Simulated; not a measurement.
**Fe₃Se₄: which magnetic order is lowest?**

```
CELL_PARAMETERS angstrom
6.35184 -1.77050 0.00000
6.35184 1.77050 0.00000
-5.71975 0.00000 11.02005
ATOMIC_POSITIONS crystal
Fe 0.24290 0.24290 0.09990
Fe 0.75710 0.75710 0.40010
Fe 0.50000 0.50000 0.25000
Se 0.38890 0.38890 0.02615
Se 0.61110 0.61110 0.47385
Se 0.86230 0.86230 0.26265
Se 0.13770 0.13770 0.23735
Fe 0.24290 0.24290 0.59990
Fe 0.75710 0.75710 0.90010
Fe 0.50000 0.50000 0.75000
Se 0.38890 0.38890 0.52615
Se 0.61110 0.61110 0.97385
Se 0.86230 0.86230 0.76265
Se 0.13770 0.13770 0.73735
```

Computed with plane-wave PAW DFT: PBE, 420 eV cutoff, 6×6×2 Γ-centred mesh, fermi-dirac occupations of width 0.050 eV. The atoms are fixed and numbered as listed; spin is collinear, without spin-orbit coupling.

The cycle has several fixed points for this cell. Moments (μB):

```json
{"state": "A", "Fe1": "2.11", "Fe2": "2.11", "Fe3": "1.99", "Fe8": "-2.11", "Fe9": "-2.11", "Fe10": "-1.99", "other atoms together": "0.00", "size of the net moment a cell": "0.00"}
{"state": "B", "Fe1": "2.02", "Fe2": "2.02", "Fe3": "1.75", "Fe8": "2.02", "Fe9": "2.02", "Fe10": "1.75", "other atoms together": "-0.22", "size of the net moment a cell": "11.59"}
```

Site moments are taken in small spheres that don't touch (radius about 0.4 of the atom's shortest bond), so those of the magnetic atoms read low, and they needn't add up to the net moment.

Problem. Rank the states by energy at zero smearing.

Solution. State B (parallel moments) is lowest; A (antiparallel, compensated) lies 11.6 meV above it, all counted an atom of the cell.

The cell is that of a Crystallography Open Database entry, unchanged but doubled along one cell vector so that moments can oppose.

Caveats: only orders that fit this cell and collinear spins were tried, so the true order may need a larger cell or canted moments; atoms and cell are not relaxed, and each state would relax in its own way; semilocal functionals without U often misplace the states of 3d oxides, halides and chalcogenides; a gapless lowest state in a 3d oxide, halide or chalcogenide is often a failure of the level, in order as well as gap; the k mesh is coarse, so differences of a few meV are uncertain where a state is a metal; at this level the entry's cell stands at -5 GPa (positive in compression); one start a pattern, so a lower state of the same pattern may exist; the nearest magnetic pairs stand parallel in every state found, so their coupling isn't measured.
